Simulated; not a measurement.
Zone-centre phonons of HfCo: input and output

Level of theory: DFT PBEsol, scalar-relativistic, plane waves, PAW.

Launched with:
```bash
dft run input.yaml --threads 1 --pin off --max-ram 3072MiB --backend cpu --events-out ev --progress --plain --runs-dir out
```

Input (bare energies are in eV):
```yaml
crystal:
  lattice:
    - [3.1114030395, 0.0, 0.0]
    - [0.0, 3.1114030395, 0.0]
    - [0.0, 0.0, 3.1114030395]
  atoms:
    - { symbol: Hf, position: [0.5, 0.5, 0.5] }
    - { symbol: Co, position: [0.0, 0.0, 0.0] }
basis:
  ecutwfc: 420
kpoints:
  mp_grid: { grid: [14, 14, 14] }
hamiltonian:
  xc: pbesol
scf:
  occupations: { method: fermi_dirac, width: 0.15 }
output:
  eigenvalues: true
phonons:
  method: dfpt
  eigenvectors: true
```

Results section of the output:
```
--- Phonons (Γ-DFPT): 2 representative perturbations + reference, on 288 of 2744 k-points (Σ response iterations 7) ---
  k mesh reduced under 8 symmetry operations, with k and −k counted as one. Each operation leaves every solved perturbation unchanged. A smaller set is not used because it would not reduce the number of displacements ...
  ASR residual: 1.005e-3 → 0.000e0 eV/Å²; symmetrization residual: 3.430e-8 eV/Å²
  ASR residual per site (eV/Å²): 7.52e-4 1.01e-3
  Γ frequencies (cm⁻¹): 0.00 0.00 0.00 170.90 170.90 170.90
  non-analytic LO–TO correction: not included (Born effective charges unavailable; polar crystals: no LO–TO splitting at Γ)
```

The run took 61 s on 1 thread of Arm Neoverse V2 (shared host), peak memory 0.99 GiB.

In a metal, frequencies and elastic constants depend on the k mesh and the smearing, soft modes and shear constants most. Spin polarisation was left out, and a magnetic state may lie lower. Spin–orbit coupling is left out, which can shift energies with elements as heavy as these.